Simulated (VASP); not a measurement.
TiPd: core levels with LDA+ULG

TiPd:

```xyz
2
Lattice="3.1800 0.0000 0.0000 0.0000 3.1800 0.0000 0.0000 0.0000 3.1800" Properties=species:S:1:pos:R:3 pbc="T T T"
Pd   -0.0397    0.0110    0.0073
Ti    1.6259    1.5895    1.5929
```

The cell isn't the ideal one: atoms moved at random, drawn with an rms of 0.05 Å.

* Program: VASP 6.6.1
* Task: core levels
* Functional: LDA
* Dispersion: ULG
* Potentials or basis: VASP PAW LDA potentials, release 64 (Pd, Ti_sv)
* Cutoff: 700 eV
* k mesh: 8 × 8 × 8
* Occupations: gaussian, width 0.01 eV
* Spin: no spin polarisation
* Further INCAR settings: ALGO = Normal; EDIFF = 1e-06

```json
{
 "Pressure": "-11.1 GPa",
 "Largest force": "0.181 eV/Å",
 "Band gap on the k mesh": "none (metal or under the smearing width)",
 "Dispersion energy per atom": "-0.011 eV"
}
```

Forces in eV/Å, atoms in the order of the input:
```
Pd   0.179 -0.027 -0.010
Ti  -0.179  0.027  0.010
```

Stress tensor (GPa, compression positive):
```
-11.14  -0.03  -0.01
 -0.03 -11.05   0.00
 -0.01   0.00 -11.04
```

Levels at points of the mesh, in eV from the Fermi level:
| k point | band 8 | band 9 | band 10 | band 11 | band 12 | band 13 | band 14 | band 15 |
| --- | --- | --- | --- | --- | --- | --- | --- | --- |
| (0.00, 0.00, 0.00) | -2.95 | -2.93 | -2.93 | 0.46 | 0.50 | 2.13 | 2.13 | 2.16 |
| (0.50, 0.00, 0.00) | -3.23 | -3.23 | -2.56 | -0.79 | -0.49 | 0.40 | 0.40 | 1.56 |
| (0.00, 0.50, 0.00) | -3.25 | -3.24 | -2.56 | -0.78 | -0.49 | 0.42 | 0.42 | 1.55 |
| (0.00, 0.00, 0.50) | -3.25 | -3.24 | -2.56 | -0.78 | -0.49 | 0.42 | 0.42 | 1.55 |
| (0.50, 0.50, 0.00) | -3.86 | -1.84 | -0.68 | 0.54 | 0.62 | 0.97 | 2.19 | 2.19 |
| (0.00, 0.50, 0.50) | -3.85 | -1.85 | -0.69 | 0.60 | 0.60 | 0.89 | 2.16 | 2.16 |
| (0.50, 0.00, 0.50) | -3.86 | -1.84 | -0.68 | 0.54 | 0.62 | 0.97 | 2.19 | 2.19 |
| (0.50, 0.50, 0.50) | -1.80 | -1.80 | -1.61 | -1.61 | -1.61 | 2.31 | 2.32 | 6.69 |

Core levels (eV, on the scale of the bands):
```csv
atom,levels
1 Pd,"1s -24017.6, 2s -3503.4, 2p -3145.3, 3s -623.6, 3p -505.4, 3d -316.4, 4s -75.2, 4p -41.2"
2 Ti,"1s -4830.3, 2s -520.3, 2p -429.2"
```

Run time: 4 min on 1 thread of AMD EPYC 7R43 64-Core Processor (Zen 3), with other jobs on the host, peak memory 0.29 GiB.

Caveat: atom-pairwise D2, TS and ULG terms overbind metals; pairwise dispersion overbinds metals, which lowers pressure and volume.
